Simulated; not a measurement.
# RhPb: relaxation of cell and atoms with LDA

RhPb:

```
CELL_PARAMETERS angstrom
5.67800 0.00000 0.00000
-2.83900 4.91729 0.00000
0.00000 0.00000 4.42800
ATOMIC_POSITIONS crystal
Pb 0.00000 0.00000 0.00000
Pb 0.66667 0.33333 0.50000
Pb 0.33333 0.66667 0.50000
Rh 0.00000 0.50000 0.00000
Rh 0.50000 0.50000 0.00000
Rh 0.50000 0.00000 0.00000
```

```
Program             : unnamed code
Task                : relaxation of cell and atoms
Functional          : LDA
Potentials or basis : built-in PAW
Cutoff              : 420 eV (not typed: the program's choice for these potentials)
k mesh              : 6 × 6 × 6
Occupations         : fermi-dirac, width 0.05 eV
Spin                : no spin polarisation
```

```
Relaxed volume                         : 20.07 Å³/atom
Relaxed cell                           : a = 5.619 Å, b = 5.619 Å, c = 4.404 Å, α = 90.00°, β = 90.00°, γ = 120.00°
Space group after relaxing (to 0.05 Å) : P6/mmm (No. 191)
Energy gained by relaxing              : 6.2 meV/atom
Ionic steps                            : 4
Pressure after relaxing                : 0.0 GPa
Band gap on the k mesh                 : none (metal or under the smearing width)
```

Step by step:
| step | energy change (eV) | largest force (eV/Å) | volume (Å³) |
| --- | --- | --- | --- |
| 1 | 0.0000 | 0.0000 | 123.63 |
| 2 | -0.0374 | 0.0000 | 120.72 |
| 3 | -0.0379 | 0.0000 | 120.40 |
| 4 | -0.0372 | 0.0000 | 120.40 |

Final structure:
```yaml
crystal:
  lattice:
    - [5.61864, 0.00000, 0.00000]
    - [-2.80932, 4.86588, 0.00000]
    - [0.00000, 0.00000, 4.40388]
  atoms:
    - { symbol: Pb, position: [0.00000, 0.00000, 0.00000] }
    - { symbol: Pb, position: [0.66667, 0.33333, 0.50000] }
    - { symbol: Pb, position: [0.33333, 0.66667, 0.50000] }
    - { symbol: Rh, position: [0.00000, 0.50000, 0.00000] }
    - { symbol: Rh, position: [0.50000, 0.50000, 0.00000] }
    - { symbol: Rh, position: [0.50000, 0.00000, 0.00000] }
```

Levels at points of the mesh, in eV from the Fermi level:
```tsv
k point	band 42	band 43	band 44	band 45	band 46	band 47	band 48	band 49	band 50	band 51
(0.00, 0.00, 0.00)	-1.04	-0.95	-0.95	-0.92	-0.92	-0.03	0.65	2.08	2.08	3.03
(0.00, 0.00, -0.50)	-1.14	-1.11	-1.11	-0.85	-0.85	-0.85	-0.85	-0.61	0.29	0.65
(0.00, -0.50, 0.00)	-1.73	-1.36	-1.09	-0.95	0.86	1.04	1.79	1.86	2.27	3.76
(0.00, -0.50, -0.50)	-2.11	-1.43	-1.23	-1.13	-1.01	-0.62	-0.36	0.22	1.88	3.34
```

Wall time 42 s on 2 threads of Arm Neoverse V2, on a shared host, peak memory 0.48 GiB.

Caveat: the plane-wave basis is chosen anew once the cell has moved, so the energies of steps on either side of that aren't comparable; the PAW data sets come from PBE, with cores solved anew for the run's functional, which leaves a small shift of forces and pressure. Spin-orbit coupling is left out, which matters for the levels of Pb.
